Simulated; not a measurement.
# Na: the effect of functional

Na:

```
Na
1.0
    -2.14100    2.14100    2.14100
     2.14100   -2.14100    2.14100
     2.14100    2.14100   -2.14100
Na
1
Direct
  0.00000 0.00000 0.00000
```

Alike in all runs:

| Quantity | Value |
| --- | --- |
| Program | unnamed code |
| Task | band structure |
| Potentials or basis | all-electron LAPW, scalar-relativistic |
| Cutoff | 75 eV (chosen from the basis error) |
| Basis error allowed | 0.001 eV/atom |
| k mesh | 9 × 9 × 9 |
| Occupations | fermi-dirac, width 0.05 eV |
| Spin | no spin polarisation |

Q: One run gave: pressure -1.1 GPa. Which functional did it use?
A. LDA
B. PBEsol
C. PBE
D. r2SCAN

A: A.

| functional | pressure (GPa) |
| --- | --- |
| PBEsol | -0.5 |
| LDA | -1.1 |
| r2SCAN | -0.3 |
| PBE | -0.4 |

Run times: 4 timed runs behind this took 1.1 to 1.5 s of wall time each, on one thread of Intel Xeon Platinum 8488C (Sapphire Rapids). The hosts were shared, so the times are rough. The program was a development build.
